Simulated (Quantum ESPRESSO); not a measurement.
A calculation with Quantum ESPRESSO 7.5 of CdO2 (native input, structure typed inline):

File pw.in:

```
&CONTROL
  calculation = 'scf'
  prefix = 'pwscf'
  outdir = './tmp'
  pseudo_dir = './pseudo'
  tprnfor = .true.
  tstress = .true.
  disk_io = 'low'
/
&SYSTEM
  ibrav = 0
  nat = 3
  ntyp = 2
  ecutwfc = 60
  ecutrho = 480
  nbnd = 19
  occupations = 'smearing'
  smearing = 'fd'
  degauss = 0.00367493
/
&ELECTRONS
  conv_thr = 6d-10
  electron_maxstep = 120
  mixing_beta = 0.5
/
ATOMIC_SPECIES
Cd   112.4140 Cd.pbe-dn-rrkjus_psl.0.3.1.UPF
O     15.9990 O.pbe-n-kjpaw_psl.0.1.UPF
CELL_PARAMETERS angstrom
   3.4762295762    0.0000000000    0.0000000000
  -1.7381147881    3.0105031223    0.0000000000
   0.0000000000    0.0000000000    4.1480760000
ATOMIC_POSITIONS crystal
Cd     0.0000000000    0.0000000000    0.0000000000
O      0.3333333333    0.6666666667    0.2442190000
O      0.6666666667    0.3333333333    0.7557810000
K_POINTS automatic
9 9 7 0 0 0
```

pp_density.in

```
&INPUTPP
  prefix = 'pwscf'
  outdir = './tmp'
  filplot = 'density.dat'
  plot_num = 0
/
&PLOT
  nfile = 1
  filepp(1) = 'density.dat'
  iflag = 3
  output_format = 6
  fileout = 'density.cube'
/
```

pp_potential.in

```
&INPUTPP
  prefix = 'pwscf'
  outdir = './tmp'
  filplot = 'potential.dat'
  plot_num = 11
/
&PLOT
  nfile = 1
  filepp(1) = 'potential.dat'
  iflag = 3
  output_format = 6
  fileout = 'potential.cube'
/
```

Potentials or basis: SSSP 1.3 efficiency PBE.

Launch:

```sh
$ OMP_NUM_THREADS=1 pw.x -in pw.in > pw.out
$ OMP_NUM_THREADS=1 pp.x -in pp_density.in > pp_density.out
$ OMP_NUM_THREADS=1 pp.x -in pp_potential.in > pp_potential.out
```

The cell comes from a database or a generator and needn't be the stable form of this composition.

**Question.** Write the same calculation in another form: ASE script, structure from a POSCAR.

**Answer.** As run:

The input run.py:

```python
import numpy as np
from ase.calculators.espresso import Espresso, EspressoProfile
from ase.io import read

atoms = read('POSCAR')

input_data = {
    'control': {'calculation': 'scf', 'prefix': 'pwscf', 'outdir': './tmp', 'tprnfor': True, 'tstress': True, 'disk_io': 'nowf'},
    'system': {'ecutwfc': 60.0, 'ecutrho': 480.0, 'nbnd': 19, 'occupations': 'smearing', 'smearing': 'fd', 'degauss': 0.00367493},
    'electrons': {'conv_thr': 6e-10, 'electron_maxstep': 120, 'mixing_beta': 0.5},
}
pseudopotentials = {'O': 'O.pbe-n-kjpaw_psl.0.1.UPF', 'Cd': 'Cd.pbe-dn-rrkjus_psl.0.3.1.UPF'}
profile = EspressoProfile(command='pw.x', pseudo_dir='pseudo')
dft = Espresso(profile=profile, input_data=input_data, pseudopotentials=pseudopotentials, kpts=(9, 9, 7), koffset=(0, 0, 0))
atoms.calc = dft

print(f'energy {atoms.get_potential_energy():.8f} eV')
print('forces (eV/A)')
print(np.round(atoms.get_forces(), 6))
print('stress (eV/A^3, Voigt)')
print(np.round(atoms.get_stress(), 8))
print(f'Fermi level {dft.get_fermi_level():.4f} eV')
```

POSCAR

```
CdO2
1.0
    3.4762295762      0.0000000000      0.0000000000
   -1.7381147881      3.0105031223      0.0000000000
    0.0000000000      0.0000000000      4.1480760000
Cd O
1 2
Direct
    0.0000000000      0.0000000000      0.0000000000
    0.3333333333      0.6666666667      0.2442190000
    0.6666666667      0.3333333333      0.7557810000
```

Potentials or basis: SSSP 1.3 efficiency PBE.

Command:

```console
$ OMP_NUM_THREADS=1 python run.py
```

Both were run:

|  | native input, structure typed inline | ASE script, structure from a POSCAR |
| --- | --- | --- |
| Pressure | -5.3 GPa | -5.3 GPa |
| Largest force | 0.064 eV/Å | 0.064 eV/Å |
| Band gap on the k mesh | none (metal or under the smearing width) | none (metal or under the smearing width) |

Keys that steer only the numerical path or the files written may differ.

Timing: of two timed runs behind this (PBE single point; inputs of 3 atoms), the shorter needed 46 s of wall time and the longer 48 s, on one thread of Arm Neoverse V2. The hosts were shared with other jobs.
